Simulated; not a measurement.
Runs of the program on MoS2. Symmetry: P6_3/mmc, No. 194, hexagonal system. The conventional cell has a = 3.169 Å, b = 3.169 Å, c = 12.324 Å, α = 90.00°, β = 90.00°, γ = 120.00°. Around Mo (site symmetry -6m2) lie 6 S at 2.41 Å. S (site symmetry 3m) has 3 Mo at 2.41 Å as nearest neighbours.

| level | gap on the mesh (eV) | pressure (GPa) | largest force (eV/Å) |
| --- | --- | --- | --- |
| PBE | 0.93 | 2.0 | 0.06 |
| r2SCAN | 1.03 | (a) | 0.24 |
| LDA | 0.85 | -5.6 | 0.48 |
| PBEsol | (b) | -2.9 | 0.31 |

Alike in all rows: task band structure; potentials or basis all-electron LAPW, scalar-relativistic; no spin polarisation; cell as given; k mesh 10 × 10 × 3; cutoff (eV) 241; smearing fermi-dirac 0.05 eV; basis error allowed 0.002 eV/atom.

Problem. Estimate the missing entries.

Solution. (a) 0.8; (b) 0.88.

Caveats: this functional lacks dispersion, which binds the layers, so the pressure and a relaxed spacing across them are unreliable (some runs).

A k mesh can miss the band edges, and the runs leave out spin-orbit coupling on Mo.

Timing: 4 timed runs behind this (inputs of 6 atoms) took 18 to 24 s of wall time each, on 4 threads of Intel Xeon Platinum 8259CL (Skylake/Cascade Lake). Of these: PBE band structure, 18 s; r2SCAN band structure, 24 s. The times give a sense of scale, and aren't a controlled comparison. The hosts were shared, and the program was a development build.
